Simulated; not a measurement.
Crystal: ZrCu.

```
CELL_PARAMETERS angstrom
3.24219 0.00000 0.00000
0.00000 4.13822 0.00000
-1.51036 0.00000 5.29850
ATOMIC_POSITIONS crystal
Zr 0.64740 0.25000 0.80632
Zr 0.35260 0.75000 0.19368
Cu 0.94078 0.25000 0.36230
Cu 0.05922 0.75000 0.63770
```

The cell comes from a database or a generator and needn't be the stable form of this composition.

* Program: an electronic-structure code
* Task: single point
* Functional: PBE
* Potentials or basis: built-in PAW
* Cutoff: 420 eV (not typed: the program's choice for these potentials)
* k mesh: 9 × 7 × 5
* Occupations: fermi-dirac, width 0.05 eV
* Spin: no spin polarisation

On this cell: pressure -1.0 GPa; largest force 0.124 eV/Å; band gap on the k mesh none (metal or under the smearing width).

The same run follows on a disturbed copy (atoms moved at random, drawn with an rms of 0.05 Å):

```
CELL_PARAMETERS angstrom
3.24219 0.00000 0.00000
0.00000 4.13822 0.00000
-1.51036 0.00000 5.29850
ATOMIC_POSITIONS crystal
Zr 0.64726 0.24803 0.81084
Zr 0.37596 0.74836 0.19131
Cu 0.93449 0.25265 0.36098
Cu 0.05289 0.74572 0.63903
```

Task: What does the disturbed cell give?

Result: The energy (extrapolated to zero smearing) moves by +8.6 meV/atom; pressure -0.9 GPa; largest force 0.571 eV/Å; band gap on the k mesh none (metal or under the smearing width).

Forces on the atoms (eV/Å):
```
Zr   0.182 -0.032 -0.256
Zr  -0.541  0.068  0.171
Cu   0.132 -0.161  0.034
Cu   0.227  0.125  0.050
```

Stress tensor (GPa, compression positive):
```
-1.00 -0.04  0.34
-0.04 -0.74  0.05
 0.34  0.05 -0.97
```

Cost: of two timed runs behind this (PBE single point; inputs of 4 atoms), the shorter needed 6.7 s of wall time and the longer 27 s, on 2 threads of Arm Neoverse V1. Launch command: `dft run input.yaml --threads 2 --pin off --max-ram 5120MiB --backend cpu --events-out ev --progress --plain --runs-dir out`. The hosts were shared, and the program was a development build.
